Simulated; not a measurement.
SnSb: strain energy, fitted

SnSb, Fm-3m, a = 6.087 Å. The structure is a COD entry; whether it is the stable form wasn't checked. The program: PBEsol, PAW, 420 eV, Γ-centred 10×10×8 mesh on 4 atoms, Gaussian smearing 0.10 eV; no spin polarisation. Series: equal strain along all axes, cell held, atoms fixed by symmetry; x is the strain in per cent. y is the free energy over the unstrained cell, V0 = 28.194 Å³/atom.

```
x (%) y (meV/atom)
 -6.0             ?
 -4.0         87.82
 -2.0         20.48
  0.0          0.00
  2.0         17.04
  4.0         64.14
  6.0        134.84
```

**Question.** Fit y = c2 x² + c3 x³ to the other rows, turn c2 into a modulus, and predict the missing energy.

**Answer.** Least squares on the rows shown. y = 4.7752 x² − 0.17371 x³. In eV per unit strain² c2 is 47.75; the stiffness is B for this strain (E = 9/2 B V0 ε², shape held): 2 × 47.75 × 160.2 / (9 × 28.194) = 60 GPa. The unstrained cell keeps some stress along the strain, worth a slope of -0.19 meV/atom per %, which the form leaves out. At x = -6.0 the fit asked for gives 209.43 meV/atom. The run gave 213.83 meV/atom, so the fit is 4.40 meV/atom too low, 2.1 % of the span of the series, against an rms of 0.64 meV/atom on the fitted rows. The row lies outside the fitted range. With a term in x⁴ added, a fit to the same known rows predicts 214.92 meV/atom, so most of the miss is curvature that the known rows already hold.

Cost: 7 of the runs behind this (PBEsol single point; inputs of 4 atoms) took 23 to 34 s of wall time each (median 28 s), on one thread (processor not recorded). The program was a development build.
